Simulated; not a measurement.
Input for the program (plane-wave DFT, PAW):

```yaml
crystal:
  lattice:
    - [3.1452826441, 0.0, 0.0]
    - [-1.572641322, 2.7238946718, 0.0]
    - [0.0, 0.0, 5.09689373]
  atoms:
    - { symbol: Al, position: [0.0, 0.0, 0.99926377] }
    - { symbol: Ga, position: [0.66666667, 0.33333333, 0.49717421] }
    - { symbol: "N", position: [0.66666667, 0.33333333, 0.11180364] }
    - { symbol: "N", position: [0.0, 0.0, 0.62815839] }
basis:
  ecutwfc: 420
kpoints:
  mp_grid: { grid: [9, 9, 6] }
hamiltonian:
  xc: pbe
scf:
  occupations: { method: gaussian, width: 0.02 }
output:
  forces: true
  stress: true
  eigenvalues: true
relax:
  adjacent_minimum: "off"
  f_tol: 0.01
  max_steps: 40
```

Launched with
```bash
dft run input.yaml --threads 1 --pin off --max-ram 2560MiB --backend cpu --events-out ev --progress --plain --runs-dir out
```

These are results of an electronic-structure code, DFT PBE, scalar-relativistic, plane waves, PAW, not measurements.

Abridged output:

```
Warning: output.stress: scf.convergence.dr2_threshold = 1e-7 eV (the SCF's general default) is looser than the 4e-10 eV advised for a printed stress (1e-10 eV for each atom of the cell: 4). ...
Pseudopotentials: kind: paw
Pseudopotential: Al, paw, valence charge 3, recommended cutoff 420 eV (normal)
Pseudopotential: Ga, paw, valence charge 13, recommended cutoff 420 eV (normal)
Pseudopotential: N, paw, valence charge 5, recommended cutoff 420 eV (normal)
Functional definition: PBE
Crystal: 4 atoms, lattice volume = 43.667 Å³
Basis set: ecut = 420 eV, 845 PW (Γ), exchange–correlation on 48×48×72 points (8 copies of the dense FFT grid, shifted against one another)
Bands: 17, of which v1, the nominal top of the filled ones, is band 13 counted from 1 (12 counted from 0)
Symmetry: 6 space group operations
Space group: P3m1 (ITA 156), of the structure as read, at distance tolerance 3.5e-5 Å
k-points: 62 of 486 (time reversal used)
Initial density: superposition of atomic densities (neutral atoms: chi_scale 0, normalization atom), corrected by the library's trained network
Initial wavefunctions: pseudopotential atomic-orbital guess
Functional: x = pbe(κ = 0.804, μ = 0.21951497), c = pbe(β = 0.06672455)
SCF iter   1: F=—  HF=-5092.118302 eV  |F-HF|=—  |Δ(HF+E_count)|=         —  Δρ=1.83e-3  dr2=3.34e-3  ethr=1.77e-3  ⟨swp⟩=6.0  Hψ=5410  notcnv=0
SCF iter   2: F=—  HF=-5092.117873 eV  |F-HF|=—  |Δ(HF+E_count)|=   4.29e-4  Δρ=7.98e-4  dr2=4.56e-4  ethr=1.29e-5  ⟨swp⟩=2.3  Hψ=2275  notcnv=0
SCF iter   3: F=—  HF=-5092.117702 eV  |F-HF|=—  |Δ(HF+E_count)|=   1.71e-4  Δρ=2.75e-4  dr2=6.01e-5  ethr=1.76e-6  ⟨swp⟩=2.1  Hψ=1928  notcnv=0
SCF iter   4: F=—  HF=-5092.117686 eV  |F-HF|=—  |Δ(HF+E_count)|=   1.59e-5  Δρ=1.16e-4  dr2=1.99e-6  ethr=2.31e-7  ⟨swp⟩=2.0  Hψ=1758  notcnv=0
SCF iter   5: F=-5092.117688 eV  HF=-5092.117688 eV  |F-HF|=6.20e-8  |Δ(HF+E_count)|=   2.11e-6  Δρ=2.17e-5  dr2=1.04e-7  ethr=7.65e-9  ⟨swp⟩=2.6  Hψ=1915  notcnv=0
SCF iter   6: F=-5092.117688 eV  HF=-5092.117688 eV  |F-HF|=8.14e-9  |Δ(HF+E_count)|=   1.02e-7  Δρ=4.99e-6  dr2=9.19e-9  ethr=3.98e-10  ⟨swp⟩=1.0  Hψ=3185  notcnv=0
SCF 1 converged in 6 iterations: F = -5092.117688 eV  dr2 = 9.19e-9
relax step   1: F+E_penalty+E_count = -5092.11768787 eV  Δ(F+E_penalty+E_count) = +0.000e0 eV  max|allowed force component| = 2.692e-2 eV/Å  Δτ_max = 0.0000 Å  (6 SCF iters, dr2 threshold 2.50e-6 eV, accepted)
Initial density: handed on by an earlier stage of this run
Initial wavefunctions: those handed on with the density
SCF iter   1: F=—  HF=-5092.117851 eV  |F-HF|=—  |Δ(HF+E_count)|=         —  Δρ=8.90e-5  dr2=1.97e-6  ethr=7.38e-9  ⟨swp⟩=1.3  Hψ=3686  notcnv=0
SCF iter   2: F=—  HF=-5092.117706 eV  |F-HF|=—  |Δ(HF+E_count)|=   1.45e-4  Δρ=3.44e-5  dr2=2.04e-7  ethr=7.38e-9  ⟨swp⟩=2.1  Hψ=1594  notcnv=0
SCF iter   3: F=-5092.117706 eV  HF=-5092.117706 eV  |F-HF|=5.44e-9  |Δ(HF+E_count)|=   1.97e-8  Δρ=7.26e-6  dr2=1.65e-8  ethr=7.85e-10  ⟨swp⟩=2.0  Hψ=1683  notcnv=0
SCF iter   4: F=-5092.117706 eV  HF=-5092.117706 eV  |F-HF|=6.09e-11  |Δ(HF+E_count)|=  5.37e-11  Δρ=2.57e-6  dr2=1.63e-9  ethr=6.35e-11  ⟨swp⟩=2.0  Hψ=1422  notcnv=0
SCF iter   5: F=-5092.117706 eV  HF=-5092.117706 eV  |F-HF|=1.82e-11  |Δ(HF+E_count)|=  4.39e-10  Δρ=6.06e-7  dr2=6.32e-11  ethr=6.26e-12  ⟨swp⟩=2.7  Hψ=1775  notcnv=0
SCF iter   6: F=-5092.117706 eV  HF=-5092.117706 eV  |F-HF|=1.09e-11  |Δ(HF+E_count)|=  4.18e-11  Δρ=1.62e-7  dr2=5.63e-12  ethr=1.00e-12  ⟨swp⟩=1.1  Hψ=2857  notcnv=0
SCF 2 converged in 6 iterations: F = -5092.117706 eV  dr2 = 5.63e-12
relax step   2: F+E_penalty+E_count = -5092.11770635 eV  Δ(F+E_penalty+E_count) = -1.849e-5 eV  max|allowed force component| = 1.195e-2 eV/Å  Δτ_max = 0.0005 Å  (6 SCF iters, accepted)
SCF iter   1: F=—  HF=-5092.117855 eV  |F-HF|=—  |Δ(HF+E_count)|=         —  Δρ=4.17e-5  dr2=7.08e-7  ethr=2.64e-8  ⟨swp⟩=2.2  Hψ=2866  notcnv=0
SCF iter   2: F=—  HF=-5092.117711 eV  |F-HF|=—  |Δ(HF+E_count)|=   1.44e-4  Δρ=1.53e-5  dr2=6.00e-8  ethr=3.85e-10  ⟨swp⟩=2.6  Hψ=4517  notcnv=0
SCF iter   3: F=-5092.117711 eV  HF=-5092.117711 eV  |F-HF|=1.53e-10  |Δ(HF+E_count)|=   4.45e-9  Δρ=3.96e-6  dr2=2.79e-9  ethr=2.31e-10  ⟨swp⟩=2.7  Hψ=1740  notcnv=0
SCF iter   4: F=-5092.117711 eV  HF=-5092.117711 eV  |F-HF|=2.76e-10  |Δ(HF+E_count)|=  5.50e-10  Δρ=1.19e-6  dr2=3.80e-10  ethr=1.07e-11  ⟨swp⟩=2.0  Hψ=1813  notcnv=0
SCF iter   5: F=-5092.117711 eV  HF=-5092.117711 eV  |F-HF|=9.09e-12  |Δ(HF+E_count)|=  5.91e-11  Δρ=1.97e-7  dr2=1.12e-11  ethr=1.46e-12  ⟨swp⟩=2.0  Hψ=1840  notcnv=0
SCF iter   6: F=-5092.117711 eV  HF=-5092.117711 eV  |F-HF|=0.00e0  |Δ(HF+E_count)|=  1.82e-12  Δρ=5.90e-8  dr2=8.38e-13  ethr=1.00e-12  ⟨swp⟩=1.0  Hψ=2356  notcnv=0
SCF 3 converged in 6 iterations: F = -5092.117711 eV  dr2 = 8.38e-13
relax step   3: F+E_penalty+E_count = -5092.11771115 eV  Δ(F+E_penalty+E_count) = -4.799e-6 eV  max|allowed force component| = 4.909e-3 eV/Å  Δτ_max = 0.0004 Å  (6 SCF iters, accepted)
SCF converged after 6 iterations
Free energy (F): -5092.117711 eV
Harris-Foulkes:  -5092.117711 eV  (|F-HF|=0.00e0)
Internal energy: -5092.117711 eV  (E = F + TS)
E sigma→0 (E₀):  -5092.117711 eV
Fermi energy:    9.990380 eV
--- Per-component energies (eV) ---
  E_band       = 2.485936
  E_kinetic    = 406.814616
  E_local      = -2557.814742  (includes V_loc(G=0)·N_el)
  E_nonlocal   = 529.883666
  E_hartree    = 1163.258890
  E_xc         = -230.749427
  E_vxc        = -242.268030  (∫ρ·V_xc dr)
  E_paw        = -2715.526699  (= ΣΔE_a)
  E_vpaw       = -460.647531  (= ΣTr[D̂ρ^β])
  E_aug_tail   = 0.000148  (compensation charges beyond the density's cutoff)
  E_ewald      = -1687.984164
  E_smearing   =  0.000000  (= −TS)
--- Forces (eV/Å), atoms counted from 1 ---
  atom   1  Al     0.00000000     0.00000000     0.00165584
  atom   2  Ga     0.00000000     0.00000000     0.00490593
  atom   3  N      0.00000000     0.00000000    -0.00296952
  atom   4  N      0.00000000     0.00000000    -0.00360364
--- Stress (GPa, compression-positive) ---
        5.031324       0.000000       0.000000
        0.000000       5.031324       0.000000
        0.000000       0.000000       5.053063
  P = ⅓ Tr σ = 5.0386 GPa (50.386 kbar)
--- Band table (eV; the first three rows and the last of 62) ---
  k-point 0: bands = ["-7.1144", "-5.8412", "-4.6387", "-4.6387", "-4.3684", "-4.3684", "-3.5936", "1.9554", "7.4312", "7.4312", "8.4240", "8.5533", "8.5533", "11.4274", "14.1034", "18.2520", "19.1146"]
  k-point 1: bands = ["-7.0281", "-5.8818", "-4.6388", "-4.6388", "-4.3688", "-4.3688", "-3.7866", "2.3735", "7.4718", "7.4718", "7.7664", "8.5092", "8.5092", "11.9792", "14.1642", "18.0763", "19.0885"]
  k-point 2: bands = ["-6.8028", "-6.0140", "-4.6388", "-4.6388", "-4.3694", "-4.3694", "-4.1370", "3.4014", "6.4791", "7.5658", "7.5658", "8.4086", "8.4086", "12.9285", "14.2483", "17.7112", "18.6920"]
  k-point 61: bands = ["-6.0083", "-5.1475", "-4.5427", "-4.4456", "-4.3927", "-3.7617", "-2.7056", "2.4751", "3.5737", "4.3765", "4.6025", "7.2441", "7.4545", "15.1244", "15.5127", "15.7996", "16.2144"]
--- Relaxed structure (3 steps of the walk, 3 accepted, 0 SCFs on fresh bases) ---
  F+E_penalty+E_count = -5092.11771115 eV   max|allowed force component| = 4.909e-3 eV/Å
  atoms:
    - { symbol: Al, position: [0.0, 0.0, 0.99944578] }
    - { symbol: Ga, position: [0.66666666, 0.33333333, 0.49711110] }
    - { symbol: N, position: [0.66666666, 0.33333333, 0.11164187] }
    - { symbol: N, position: [0.0, 0.0, 0.62820125] }
```

The relaxation met its thresholds.

It took 9.2 s on 1 thread of Intel(R) Xeon(R) Platinum 8375C CPU @ 2.90GHz (Ice Lake), on a shared host, peak memory 0.44 GiB.